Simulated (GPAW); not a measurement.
Runs of GPAW 26.7.0 on CuO. The structure is orthorhombic, space group Cccm (No. 66). The conventional cell has a = 3.982 Å, b = 4.307 Å, c = 5.156 Å, α = 90.00°, β = 90.00°, γ = 90.00°. Around Cu (site symmetry 2/m) lie 4 O at 1.95 Å. O (site symmetry 222) is surrounded by 4 Cu at 1.95 Å. Measurements of this composition are mostly on another form, of space group No. 15.

```csv
task,level,potentials or basis,k mesh,cutoff (eV),band path,band points,data set,pressure (GPa)
band structure,PBE,"GPAW PAW data sets (gpaw-data 1.2.1), pw",8 × 8 × 5,800,"GXSRAZGYX1A1TY,ZT",60,-,3.4
band structure,PBE,"PAW data sets generated in the run's folder for this functional, pw",8 × 8 × 5,800,"GXSRAZGYX1A1TY,ZT",60,-,3.4
band structure,PBE,"SG15 ONCV 1.2, pw",8 × 8 × 5,1100,"GXSRAZGYX1A1TY,ZT",60,-,1.4
band structure,PBE,"JTH PAW 2.0, PBE, pw",8 × 8 × 5,800,"GXSRAZGYX1A1TY,ZT",60,"Cu jth, O jth",(a)
```

Alike in all rows: no spin polarisation; cell as given; smearing fermi-dirac 0.05 eV.

Problem. Fill in the values left out.

Solution. (a) 0.9.

Caveats: the run has no spin polarisation; with this Cu data set, volumes or pressures lay over 1.5 % or 2 GPa off other programs in two to four cells of ten (some runs); the program truncates these outside data sets (some runs).

The runs don't all hold the same shells in valence.

Timing: 4 timed runs behind this (PBE band structure; inputs of 4 atoms) needed 3.4 to 7.5 min of wall time each, on one thread of Arm Neoverse V1. The hosts were shared with other jobs.
